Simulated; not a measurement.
SiS2:

```
S Si
1.0
    -2.77961    2.77961    4.33698
     2.77961   -2.77961    4.33698
     2.77961    2.77961   -4.33698
S Si
4 2
Direct
  0.65799 0.62500 0.53299
  0.37500 0.90799 0.03299
  0.87500 0.34201 0.96701
  0.09201 0.12500 0.46701
  0.00000 0.00000 0.00000
  0.75000 0.25000 0.50000
```

The cell comes from a database or a generator and needn't be the stable form of this composition.

Base run:

| Quantity | Value |
| --- | --- |
| Program | unnamed code |
| Functional | PBEsol |
| Potentials or basis | built-in PAW |
| Cutoff | 420 eV (not typed: the program's choice for these potentials) |
| k mesh | 7 × 7 × 7 |
| Occupations | fermi-dirac, width 0.05 eV |
| Spin | no spin polarisation |

Its results: band gap on the k mesh 3.11 eV, indirect (least direct gap 3.22 eV); pressure 0.1 GPa; largest force 0.181 eV/Å.

After a change of settings the same cell gave: band gap on the k mesh 3.24 eV, indirect (least direct gap 3.35 eV); pressure 2.1 GPa; largest force 0.248 eV/Å. Which change was it?
A. functional from PBEsol to PBE
B. functional from PBEsol to r2SCAN; cutoff from 420 eV (not typed: the program's choice for these potentials) to 500 eV (not typed: the program's choice for these potentials)
C. functional from PBEsol to LDA

A.

PBE binds less tightly than PBEsol, so the same cell stands under more pressure.

Caveats: the PAW data sets come from PBE, with cores solved anew for the run's functional, which leaves a small shift of forces and pressure (some runs).

Wall time of the runs with 6 atoms in the input: PBEsol band structure, 28 s; PBE band structure, 28 s; LDA band structure, 39 s; r2SCAN band structure, 68 s. They ran on one thread of Intel Xeon at 2.3 GHz. Launch command: `dft run input.yaml --threads 1 --pin off --max-ram 3584MiB --backend cpu --events-out ev --progress --plain --runs-dir out`. Each time covers all that its run computed. The hosts were shared, so the times are rough. The program was a development build.
